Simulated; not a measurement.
Property card for CaClF

Level of theory: DFT PBE, scalar-relativistic, plane waves, PAW.

Cutoff 420 eV; k points 6×6×4 on the computed 6-atom cell (Γ-centred); Gaussian smearing, width 0.02 eV; no spin polarisation.

The structure is relaxed at this level of theory with its symmetry kept. Whether it is the stable form of this composition wasn't checked.

```cif
data_structure
_symmetry_space_group_name_H-M 'P 1'
_symmetry_Int_Tables_number 1
_cell_length_a 3.9074
_cell_length_b 3.9074
_cell_length_c 6.9572
_cell_angle_alpha 90.000
_cell_angle_beta 90.000
_cell_angle_gamma 90.000
_cell_volume 106.22
loop_
_atom_site_label
_atom_site_type_symbol
_atom_site_fract_x
_atom_site_fract_y
_atom_site_fract_z
_atom_site_occupancy
Ca1 Ca 0.50000 0.00000 0.19304 1
Ca2 Ca 0.00000 0.50000 0.80696 1
Cl1 Cl 0.50000 0.00000 0.64581 1
Cl2 Cl 0.00000 0.50000 0.35419 1
F1 F 0.00000 0.00000 0.00000 1
F2 F 0.50000 0.50000 0.00000 1
```

* Space group: P4/nmm (No. 129)
* Volume per atom: 119.5 bohr³
* Formation energy from the elements' standard states (uncorrected): -3.176 eV/atom
* Kohn–Sham band gap: 5.66 eV
* Löwdin character of the top 1 eV of the valence band: Cl 3p 92 %
* Bader charges (e): Ca (2 in the cell) 1.63, Cl (2 in the cell) -0.80, F (2 in the cell) -0.83

Cost: 4 timed runs behind this needed 3.8 to 56 s of wall time each, on one thread (processor not recorded). Among them: PBE single point, 56 s. Launch command of the longest: `dft run input.yaml --threads 1 --pin off --max-ram 2560MiB --backend cpu --events-out ev --progress --plain --runs-dir out`. The program was a development build.
